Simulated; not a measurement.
**CdO (Monteponite): Wannier functions and tight-binding models**

Where do the localised orbitals of CdO (Monteponite) sit, how far are they spread, and how do the settings change that? The runs, in order: PBE, anion s p, 6×6×6; PBE, anion p, 6×6×6; PBE, metal d and anion p, 6×6×6; PBE, metal d, 6×6×6; r2SCAN, anion s p, 6×6×6; r2SCAN, metal d and anion p, 6×6×6; HSE06, anion s p, 6×6×6; HSE06, anion p, 6×6×6 (level, trial orbitals, Wannier mesh).

Method: plane waves, PAW.

5 further runs of the same task are left out: 5 that didn't finish.

**What is known from experiment.**

**Q: What are the lattice constant and the bond length?**
A: An X-ray value quoted from earlier work gives $a = 4.695$ Å for the bulk [8]. Films grown by molecular-beam epitaxy (MBE) give $4.6845$ Å on m-plane sapphire, from the 220 reflection, and $4.6915$ Å on c-plane sapphire, from the 111 reflection [3]. Residual strain may explain why these are smaller. In powder at room temperature, Cd K-edge EXAFS finds Cd–O at $2.347 \pm 0.007$ Å and Cd–Cd at $3.329 \pm 0.006$ Å [1]. The first distance matches half the bulk cubic edge.

**Q: How large is the band gap?**
A: Photoemission on an epitaxial (100) film places the valence-band maximum, which lies away from $\Gamma$, $0.90 \pm 0.05$ eV below the minimum of the surface electron gas; the source takes this as the indirect gap [2]. The upper level is thus a surface subband, not the bulk band edge. Tauc plots of room-temperature transmission through MBE films on sapphire were read as indirect gaps of $2$ eV (c-plane) and $2.07$ eV (m-plane) [3]. These are unusually high against the accepted value of roughly $1$ eV, perhaps because weak indirect absorption is hard to isolate in a thin film. The photoemission value is the better guide, since it does not rest on extrapolating that absorption. The direct optical gap from the same transmission study is $2.42$ eV [3]; filling of the conduction band may have widened it.

**Q: What is known of the conduction-band mass?**
A: Angle-resolved photoemission on an MBE film on MgO(001) gives a band-edge mass of about $0.14\,m_0$ for the first subband of the surface accumulation layer [7]. The non-parabolic $k\cdot p$ fit uses a direct gap derived with a model potential, and the source notes that optical measurements give a slightly smaller mass for bulk electrons [7].

**Q: Where do the core levels lie?**
A: For the same type of film, the bulk components lie at $404.26 \pm 0.01$ eV (Cd $3d_{5/2}$) and $528.95 \pm 0.01$ eV (O $1s$) against the Fermi level [7]. The CdO components of an unetched sol-gel film lie at $404.3$ and $528.9$ eV, with C $1s$ set at $284.6$ eV [5]. A sputtered film gives about $404.56$ eV for Cd $3d_{5/2}$ [6]. Energy referencing may account for part of this spread. The Cd $3d$ splitting, free of that choice, is $6.75$ eV [5] or $6.80$ eV [6].

**Q: How does pressure shift the gap of a CdO/MgO superlattice?**
A: For a short-period superlattice on r-plane sapphire, a linear fit to room-temperature absorption gives a direct gap of $2.761 \pm 0.002$ eV at zero pressure, rising by $26 \pm 2$ meV/GPa [4]. These values describe the superlattice and should not be used for bulk CdO.

Sources

[1] "Local structural studies of the cubic Cd1–xCaxO system through Cd K-edge extended X-ray absorption spectroscopic studies" (2012, doi:10.1107/S0909049512018419)
[2] "On the Origin of the Two-Dimensional Electron Gas at the CdO (100) Surface" (2018, arXiv:1809.08057)
[3] "MBE grown preferentially oriented CdMgO alloy on m- and c-plane sapphire substrates" (2023, arXiv:2302.07030)
[4] "Pressure-dependent bandgap study of MBE grown {CdO/MgO} short period SLs using diamond anvil cell" (2024, arXiv:2402.08354)
[5] "High temperature mediated rocksalt to wurtzite phase transformation in cadmium oxide nano-sheets and their theoretical evidence" (2019, arXiv:1904.10735)
[6] "Fabrication of Nanosized Island-Like CdO Crystallites-Decorated TiO2 Rod Nanocomposites via a Combinational Methodology and Their Low-Concentration NO2 Gas-Sensing Behavior" (2017, doi:10.3390/ma10070778)
[7] "Three-dimensional band structure and surface electron accumulation of rs-CdxZn1−xO studied by angle-resolved photoemission spectroscopy" (2019, doi:10.1038/s41598-019-44423-9)
[8] "The Band-Gap Studies of Short-Period CdO/MgO Superlattices" (2021, doi:10.1186/s11671-021-03517-y)

This is context; the session makes no direct comparison.

## Step 1: The system as given

It takes space group Fm-3m (No. 225, cubic). Conventional cell: a = 4.706 Å, b = 4.706 Å, c = 4.706 Å, α = 90.00°, β = 90.00°, γ = 90.00°. Cd (site symmetry m-3m) has 6 O at 2.35 Å as nearest neighbours. Around O (site symmetry m-3m) lie 6 Cd at 2.35 Å.

Coordinates:

```cif
data_structure
_symmetry_space_group_name_H-M 'P 1'
_symmetry_Int_Tables_number 1
_cell_length_a 3.3277
_cell_length_b 3.3277
_cell_length_c 3.3277
_cell_angle_alpha 60.000
_cell_angle_beta 60.000
_cell_angle_gamma 60.000
_cell_volume 26.06
loop_
_atom_site_label
_atom_site_type_symbol
_atom_site_fract_x
_atom_site_fract_y
_atom_site_fract_z
_atom_site_occupancy
Cd1 Cd 0.00000 0.00000 0.00000 1
O1 O 0.50000 0.50000 0.50000 1
```

Cell and atoms come from an earlier r2SCAN relaxation.

## Step 2: PBE, anion s p, 6×6×6

Input file input.yaml:

```yaml
crystal:
  lattice:
    - [0.0, 2.3530040401, 2.3530040401]
    - [2.3530040401, 0.0, 2.3530040401]
    - [2.3530040401, 2.3530040401, 0.0]
  atoms:
    - { symbol: Cd, position: [0.0, 0.0, 0.0] }
    - { symbol: O, position: [0.5, 0.5, 0.5] }
kpoints:
  mp_grid: { grid: [8, 8, 8] }
  band_path:
    path:
      - [[0.0, 0.0, 0.0], [0.5, -1.292518045139e-34, 0.5], [0.625, 0.25, 0.625]]
      - [[0.375, 0.375, 0.75], [0.0, 0.0, 0.0], [0.5, 0.5, 0.5], [0.5, 0.25, 0.75], [0.5, -1.292518045139e-34, 0.5]]
    npoints: 10
hamiltonian:
  xc: pbe
scf:
  occupations: { method: fermi_dirac, width: 0.02 }
  n_extra_bands: 6
output:
  forces: false
  stress: false
  eigenvalues: true
  wannier:
    kmesh: [6, 6, 6]
    projections: [{ species: O, l: s, shell: 2 }, { species: O, l: p, shell: 2 }]
    minimise: true
    write_hr: true
    conv_tol: 1.0e-08
    max_iter: 3000
  write_density: true
  write_potential: true
  elf: true
  volumetric_format: npy
```

On the command line:

```
> dft run input.yaml --threads 4 --pin off --max-ram 3686MiB --backend cpu --events-out ev --progress --plain --runs-dir out
```

Standard output (excerpt; [...] marks lines left out):

```text
Warning: RAYON_NUM_THREADS=4 ignored (pool sized by the plan → 4); use --threads N
scf.n_extra_bands = 6 over 13 filled bands (N_el = 26.0): the run solves 19 bands
[...]
Pseudopotentials: kind: paw
Pseudopotential: Cd, paw, valence charge 20, recommended cutoff 420 eV (normal), Cd.paw
Pseudopotential: O, paw, valence charge 6, recommended cutoff 420 eV (normal), O.paw
Functional definition: PBE
[...]
Crystal: 2 atoms, lattice volume = 26.055 Å³
Basis set: ecut = 420 eV, 531 PW (Γ)
Bands: 19, of which v1, the nominal top of the filled ones, is band 13 counted from 1 (12 counted from 0)
Symmetry: 48 space group operations
Space group: Fm-3m (ITA 225), of the structure as read, at distance tolerance 3.0e-5 Å
k-points: 29 of 512
[...]
SCF converged after 6 iterations
Free energy (F): -8821.424511 eV
[...]
E sigma→0 (E₀):  -8821.424366 eV
Entropy (-TS):   -0.000290 eV (-0.145 meV/atom)
Fermi energy:    12.647639 eV
[...]
--- Band table (eV; the first three rows and the last of 29) ---
  k-point 0: bands = ["-87.7970", "-48.8877", "-48.8877", "-48.8877", "-4.7208", "5.9133", "5.9133", "5.9133", "6.2148", "6.2148", "11.2607", "11.2607", "11.2607", "12.1886", "27.1218", "29.6142", "29.6142", "29.6142", "30.7170"]
[...]
Wannier search: line search 1 of at most 3000: gauge-dependent spread (as the search counts it) 0.7088128 Å², largest recent change 4.1e-2 Å² and fall left 9.8e-5 Å² against conv_tol 1.0e-8 Å², 0 stops escaped
```

It took 0.96 s on 4 threads of Arm Neoverse V1, shared host; peak memory 0.29 GiB.

wannier.win, as written (k points left out):

```
! dft wannier90 interface
! projections by site (counted from 0) and shell: 1 2S, 1 2P
! states of the run's bands (counted from 1): 5-5, 11-13
! their least projectability: 0.6328
num_bands = 4
num_wann  = 4
num_iter  = 2000
conv_tol = 1e-8
conv_window = 5
guiding_centres = true
write_hr = true

begin unit_cell_cart
Ang
  0.0  2.3530040401  2.3530040401
  2.3530040401  0.0  2.3530040401
  2.3530040401  2.3530040401  0.0
end unit_cell_cart

begin atoms_frac
Cd  0.0  0.0  0.0
O  0.5  0.5  0.5
end atoms_frac

mp_grid = 6 6 6
```

wannier.win names the bands that the functions span: 5, 11-13 (counted from 1; 13 are filled by count, though the bands overlap).

The head of wannier.spreads.toml:

```toml
omega_i_ang2 = 6.264415366446258
omega_d_ang2 = 0.0025265107792846533
omega_od_ang2 = 0.4321968630723659
omega_total_ang2 = 6.699138740297909
least_projectability = 0.6327524234008528
b_vectors_match_mmn = true
n_iter = 30
converged = true
rejected_fitted_steps = 0
```

The functions (centres in Å, on-site energies from the highest level of the last filled band):

| n | x | y | z | spread (Å²) | on-site (eV) | nearest atoms | distance (Å) |
| --- | --- | --- | --- | --- | --- | --- | --- |
| 1 | 2.187 | 2.187 | 2.519 | 1.675 | -5.693 | O2 | 0.29 |
| 2 | 2.519 | 2.519 | 2.519 | 1.675 | -5.693 | O2 | 0.29 |
| 3 | 2.519 | 2.187 | 2.187 | 1.675 | -5.693 | O2 | 0.29 |
| 4 | 2.187 | 2.519 | 2.187 | 1.675 | -5.693 | O2 | 0.29 |

The largest hoppings ⟨m, 0|H|n, R⟩, one of each Hermitian pair (signs follow the phases of the functions):

| m | n | R | distance (Å) | t (eV) |
| --- | --- | --- | --- | --- |
| 1 | 2 | 0 0 0 | 0.47 | -3.663 |
| 2 | 3 | 0 0 0 | 0.47 | -3.663 |
| 1 | 3 | 0 0 0 | 0.47 | -3.663 |
| 2 | 4 | 0 0 0 | 0.47 | -3.663 |
| 1 | 4 | 0 0 0 | 0.47 | -3.663 |
| 3 | 4 | 0 0 0 | 0.47 | -3.663 |
| 1 | 4 | 0 1 -1 | 2.86 | -0.395 |
| 4 | 3 | 1 -1 0 | 2.86 | -0.395 |

Interpolated bands at the corners of the path, eV from the highest level of the last filled band:

| point | e1 | e2 | e3 | e4 |
| --- | --- | --- | --- | --- |
| Γ | -17.33 | -1.34 | -1.34 | -1.34 |
| X | -16.69 | -4.28 | -2.30 | -2.30 |
| U | -16.60 | -3.36 | -2.85 | -1.25 |
| K | -16.60 | -3.36 | -2.85 | -1.25 |
| Γ | -17.33 | -1.34 | -1.34 | -1.34 |
| L | -16.54 | -3.79 | 0.00 | 0.00 |
| W | -16.59 | -2.99 | -2.95 | -1.85 |
| X | -16.69 | -4.28 | -2.30 | -2.30 |

Along the path each interpolated band stays within 0.00, 0.18, 0.02, 0.01 eV of the nearest computed level, from the lowest band up.

The maps below are laid out on this run's own conventional cell (a, b, c = 4.706, 4.706, 4.706 Å).

Density in a lattice plane of the grid's cell (edges 4.71 and 4.71 Å, at 0.000 of the third edge), which holds Cd and O.

Ten even steps from ' ' (0.10 e/Å³) to '@' (26.59 e/Å³):
```
##**==..            ..::::::..            ..==**
==--::                ......                ::--
....                                          ..
                                                
                                                
                                                
                      ......                    
....                ::--==--::                ..
::::..            ..==**##**==..            ..::
::::..            ::++%%@@%%++::            ..::
::::..            ..==**##**==..            ..::
....                ::--==--::                ..
                      ......                    
                                                
                                                
                                                
....                                          ..
==--::                ......                ::--
##**==..            ..::::::..            ..==**
@@%%++::            ..::::::..            ::++%%
```
Columns run along the first of these edges and rows up along the second, over one cell in 24 and 20 even steps from the bottom left corner. Atoms in the plane (fractional): Cd at (0.00, 0.00), Cd at (0.50, 0.50), O at (0.00, 0.50), O at (0.50, 0.00).

ELF in the same plane.

Values, 12 rows by 12 columns:
```
0.69 0.55 0.31 0.10 0.63 0.82 0.74 0.82 0.64 0.10 0.31 0.55
0.38 0.31 0.15 0.09 0.33 0.63 0.72 0.64 0.33 0.09 0.15 0.31
0.10 0.10 0.09 0.06 0.09 0.10 0.10 0.10 0.09 0.06 0.09 0.10
0.72 0.63 0.33 0.09 0.15 0.31 0.38 0.31 0.15 0.09 0.33 0.64
0.74 0.82 0.63 0.10 0.31 0.55 0.69 0.55 0.31 0.10 0.64 0.82
0.27 0.74 0.72 0.10 0.38 0.69 0.92 0.69 0.38 0.10 0.72 0.74
0.74 0.82 0.64 0.10 0.31 0.55 0.69 0.55 0.31 0.10 0.63 0.82
0.72 0.64 0.33 0.09 0.15 0.31 0.38 0.31 0.15 0.09 0.33 0.63
0.10 0.10 0.09 0.06 0.09 0.10 0.10 0.10 0.09 0.06 0.09 0.10
0.38 0.31 0.15 0.09 0.33 0.64 0.72 0.63 0.33 0.09 0.15 0.31
0.69 0.55 0.31 0.10 0.64 0.82 0.74 0.82 0.63 0.10 0.31 0.55
0.92 0.69 0.38 0.10 0.72 0.74 0.27 0.74 0.72 0.10 0.38 0.69
```
Columns run along the first of these edges and rows up along the second, over one cell in 12 and 12 even steps from the bottom left corner. Atoms in the plane (fractional): Cd at (0.00, 0.00), Cd at (0.50, 0.50), O at (0.00, 0.50), O at (0.50, 0.00).

Both are smooth fields of the valence electrons: close to the nuclei they are not physical.

Maxima of ELF outside the ion cores: 0.82 in the shell around O, 0.6 Å from O.

## Step 3: PBE, anion p, 6×6×6

input.yaml: that of step 2 with these lines changed.

```diff
@@ -26,3 +26,3 @@
     kmesh: [6, 6, 6]
-    projections: [{ species: O, l: s, shell: 2 }, { species: O, l: p, shell: 2 }]
+    projections: [{ species: O, l: p, shell: 2 }]
     minimise: true
@@ -31,5 +31 @@
     max_iter: 3000
-  write_density: true
-  write_potential: true
-  elf: true
-  volumetric_format: npy
```

On the command line:

```
> dft run input.yaml --threads 4 --pin off --max-ram 3686MiB --backend cpu --events-out ev --progress --plain --runs-dir out
```

Standard output (excerpt; [...] marks lines left out):

```text
Warning: RAYON_NUM_THREADS=4 ignored (pool sized by the plan → 4); use --threads N
scf.n_extra_bands = 6 over 13 filled bands (N_el = 26.0): the run solves 19 bands
[...]
[... 4 set-up lines as earlier in the session ...]
[...]
Crystal: 2 atoms, lattice volume = 26.055 Å³
[...]
Entropy (-TS):   -0.000290 eV (-0.145 meV/atom)
Fermi energy:    12.647639 eV
[...]
--- Band table (eV; the first three rows and the last of 29) ---
  k-point 0: bands = ["-87.7970", "-48.8877", "-48.8877", "-48.8877", "-4.7208", "5.9133", "5.9133", "5.9133", "6.2148", "6.2148", "11.2607", "11.2607", "11.2607", "12.1886", "27.1218", "29.6142", "29.6142", "29.6142", "30.7170"]
[...]
Wannier search: line search 1 of at most 3000: gauge-dependent spread (as the search counts it) 0.1070710 Å², largest recent change 1.0e-3 Å² and fall left 4.1e-7 Å² against conv_tol 1.0e-8 Å², 0 stops escaped
```

Wall time 0.87 s (4 threads of Arm Neoverse V1, shared host); peak memory 0.28 GiB.

wannier.win, as written (k points left out):

```
! dft wannier90 interface
! projections by site (counted from 0) and shell: 1 2P
! states of the run's bands (counted from 1): 11-13
! their least projectability: 0.6300
num_bands = 3
num_wann  = 3
num_iter  = 2000
conv_tol = 1e-8
conv_window = 5
guiding_centres = true
write_hr = true

begin unit_cell_cart
Ang
  0.0  2.3530040401  2.3530040401
  2.3530040401  0.0  2.3530040401
  2.3530040401  2.3530040401  0.0
end unit_cell_cart

begin atoms_frac
Cd  0.0  0.0  0.0
O  0.5  0.5  0.5
end atoms_frac

mp_grid = 6 6 6
```

wannier.win names the bands that the functions span: 11-13 (counted from 1; 13 are filled by count, though the bands overlap).

The head of wannier.spreads.toml:

```toml
omega_i_ang2 = 6.28235672767471
omega_d_ang2 = 0.00000000000000000007187055546368781
omega_od_ang2 = 0.0974721667770136
omega_total_ang2 = 6.379828894451723
least_projectability = 0.629975198995534
b_vectors_match_mmn = true
n_iter = 26
converged = true
rejected_fitted_steps = 0
```

The functions (centres in Å, on-site energies from the highest level of the last filled band):

| n | x | y | z | spread (Å²) | on-site (eV) | nearest atoms | distance (Å) |
| --- | --- | --- | --- | --- | --- | --- | --- |
| 1 | 2.353 | 2.353 | 2.353 | 2.127 | -2.023 | O2 | 0.00 |
| 2 | 2.353 | 2.353 | 2.353 | 2.127 | -2.023 | O2 | 0.00 |
| 3 | 2.353 | 2.353 | 2.353 | 2.127 | -2.023 | O2 | 0.00 |

The largest hoppings ⟨m, 0|H|n, R⟩, one of each Hermitian pair (signs follow the phases of the functions):

| m | n | R | distance (Å) | t (eV) |
| --- | --- | --- | --- | --- |
| 1 | 1 | 1 0 0 | 3.33 | 0.453 |
| 2 | 2 | 1 0 -1 | 3.33 | 0.453 |
| 3 | 3 | 1 -1 0 | 3.33 | 0.453 |
| 2 | 1 | 0 0 1 | 3.33 | 0.313 |
| 1 | 2 | 0 0 1 | 3.33 | 0.313 |
| 3 | 1 | 0 1 0 | 3.33 | -0.313 |
| 1 | 3 | 0 1 0 | 3.33 | -0.313 |
| 3 | 2 | 0 1 -1 | 3.33 | 0.313 |

Interpolated bands at the corners of the path, eV from the highest level of the last filled band:

| point | e1 | e2 | e3 |
| --- | --- | --- | --- |
| Γ | -1.34 | -1.34 | -1.34 |
| X | -4.28 | -2.30 | -2.30 |
| U | -3.35 | -2.85 | -1.25 |
| K | -3.35 | -2.85 | -1.25 |
| Γ | -1.34 | -1.34 | -1.34 |
| L | -3.79 | 0.00 | 0.00 |
| W | -2.97 | -2.97 | -1.85 |
| X | -4.28 | -2.30 | -2.30 |

Along the path each interpolated band stays within 0.19, 0.01, 0.01 eV of the nearest computed level, from the lowest band up.

(Part 1 of 3 ends here.)
